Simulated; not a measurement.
Mg2Ge: the effect of functional

The system is Mg2Ge.

```
Ge Mg
1.0
     0.00000    3.12390    3.12390
     3.12390    0.00000    3.12390
     3.12390    3.12390    0.00000
Ge Mg
1 2
Direct
  0.00000 0.00000 0.00000
  0.75000 0.75000 0.75000
  0.25000 0.25000 0.25000
```

The cell isn't the ideal one: volume scaled by 0.94.

Alike in all runs:

* Program: an electronic-structure code
* Task: single point
* Potentials or basis: built-in PAW
* k mesh: 7 × 7 × 7
* Occupations: fermi-dirac, width 0.05 eV
* Spin: no spin polarisation

Task: One run gave: gap on the mesh 0.17 eV; pressure 3.2 GPa. Which functional did it use?
A. LDA
B. r2SCAN
C. PBEsol

Result: C.

```csv
functional,cutoff,gap on the mesh (eV),pressure (GPa)
r2SCAN,500 eV (not typed: the program's choice for these potentials),0.54,3.5
LDA,420 eV (not typed: the program's choice for these potentials),0.22,1.0
PBEsol,420 eV (not typed: the program's choice for these potentials),0.17,3.2
```

Caveats: odd divisions of the mesh miss points on the zone boundary, where band edges often lie, so the gap on the mesh can be too wide; the PAW data sets come from PBE, with cores solved anew for the run's functional, which leaves a small shift of forces and pressure.

A k mesh can miss the band edges.

Runs at the PBE level aren't shown here.

Wall-clock times with 3 atoms in the input: LDA single point, 1.4 s; PBEsol single point, 1.7 s; r2SCAN single point, 4.2 s. They ran on 2 threads of Arm Neoverse N1. Launch command: `dft run input.yaml --threads 2 --pin off --max-ram 5632MiB --backend cpu --events-out ev --progress --plain --runs-dir out`. This isn't a like-for-like benchmark. The hosts were shared with other jobs. The program was a development build.
